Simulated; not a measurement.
LaAg: elastic constants from stress and strain

```
CELL_PARAMETERS angstrom
3.76000 0.00000 0.00000
0.00000 3.76000 0.00000
0.00000 0.00000 3.76000
ATOMIC_POSITIONS crystal
La 0.50000 0.50000 0.50000
Ag 0.00000 0.00000 0.00000
```

Atom numbers follow the list: La1, Ag2.

The cell is COD entry 9008798, as deposited and not checked against the literature; nothing was relaxed.

Spin–orbit coupling is left out, though it moves levels of the heavy atoms by tenths of an eV or more.

Computed with DFT, PBE, all-electron LAPW, scalar-relativistic.

The runs use a Γ-centred 9×9×9 k mesh, Fermi–Dirac smearing of 0.08 eV, basis error target 0.25 meV/atom, no spin polarisation.

The unstrained cell is at 3.26 GPa. Large strains and very small stresses are left out. Each strain is applied once, with fractional coordinates held (clamped ions), and σ below is the change of stress, positive in tension. One finite strain gives stress–strain coefficients at this pressure with an error of the order of the strain times third-order constants, a few per cent for each per cent of strain. In a metal the k mesh adds noise of tens of per cent to soft shears.

(1) Estimate the stiffness probed by this change, and the stress that it gives: z strained by +1 % at fixed volume.

(2) Estimate the stiffness probed by this change, and the stress that it gives: z strained by -1 % at fixed volume.

Results:

(1) σzz − σxx = 0.30 GPa and εzz − εxx = 0.0150, so C11 − C12 = (σzz − σxx)/(εzz − εxx) = 20 GPa.

(2) σzz − σxx = -0.29 GPa and εzz − εxx = -0.0150, so C11 − C12 = (σzz − σxx)/(εzz − εxx) = 19 GPa.

Time and hardware: 3 timed runs behind this (inputs of 2 atoms) needed 20 to 30 s of wall time each, on one thread (processor not recorded). The program was a development build.
